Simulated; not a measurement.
A run of the program is set up as follows.

input.yaml

```yaml
crystal:
  lattice:
    - [5.26, 0.0, 0.0]
    - [0.0, 5.068, 0.0]
    - [0.0, 0.0, 5.077]
  atoms:
    - { symbol: Zr, position: [0.53, 0.733, 0.25] }
    - { symbol: Zr, position: [0.47, 0.267, 0.75] }
    - { symbol: Zr, position: [0.03, 0.267, 0.25] }
    - { symbol: Zr, position: [0.97, 0.733, 0.75] }
    - { symbol: O, position: [0.729, 0.463, 0.5] }
    - { symbol: O, position: [0.271, 0.537, 0.0] }
    - { symbol: O, position: [0.229, 0.537, 0.5] }
    - { symbol: O, position: [0.771, 0.463, 0.0] }
    - { symbol: O, position: [0.861, 0.932, 0.394] }
    - { symbol: O, position: [0.139, 0.068, 0.894] }
    - { symbol: O, position: [0.361, 0.068, 0.394] }
    - { symbol: O, position: [0.639, 0.932, 0.894] }
hamiltonian:
  xc: pbe
  pseudopotentials: { kind: paw }
  dispersion: d3bj
kpoints:
  mp_grid: { grid: [5, 5, 5] }
scf:
  occupations: { method: fermi_dirac, width: 0.05 }
output:
  forces: true
  stress: true
  eigenvalues: true
relax:
  f_tol: 0.01
  max_steps: 40
  cell: { stress_tol: 0.05 }
```

Potentials or basis: built-in PAW.

The run is started by

```sh
$ dft run input.yaml --threads 4 --pin off --max-ram 11264MiB --backend cpu --events-out ev --progress --plain --runs-dir out
```

Q: Estimate the relaxed volume.

A: 11.38 Å³/atom.

Q: What does it give for the relaxed cell?

A: a = 5.286 Å, b = 5.070 Å, c = 5.095 Å, α = 90.00°, β = 90.00°, γ = 90.00°.

Step by step:
```tsv
step	energy change (eV)	largest force (eV/Å)	volume (Å³)
1	0.0000	0.2383	135.34
2	-0.0147	0.1013	136.94
3	-0.0186	0.0707	136.78
4	-0.0202	0.0981	136.50
5	-0.0223	0.0213	136.41
6	-0.0222	0.0021	136.47
7	-0.0273	0.0022	136.47
8	-0.0271	0.0006	136.52
9	-0.0273	0.0006	136.52
```

Caveat: odd divisions of the mesh miss points on the zone boundary, where band edges often lie, so the gap on the mesh can be too wide; the plane-wave basis is chosen anew once the cell has moved, so the energies of steps on either side of that aren't comparable; the pressure holds a Pulay correction of +0.7 GPa for the finite cutoff. Zero-point motion and thermal expansion aren't in these numbers.

Cost: the PBE+D3(BJ) cell relaxation behind this (12 atoms in its input) took 52 s of wall time on 4 threads of Arm Neoverse V2, with a peak memory of 0.55 GiB. The host was shared, so the time is rough. The program was a development build.
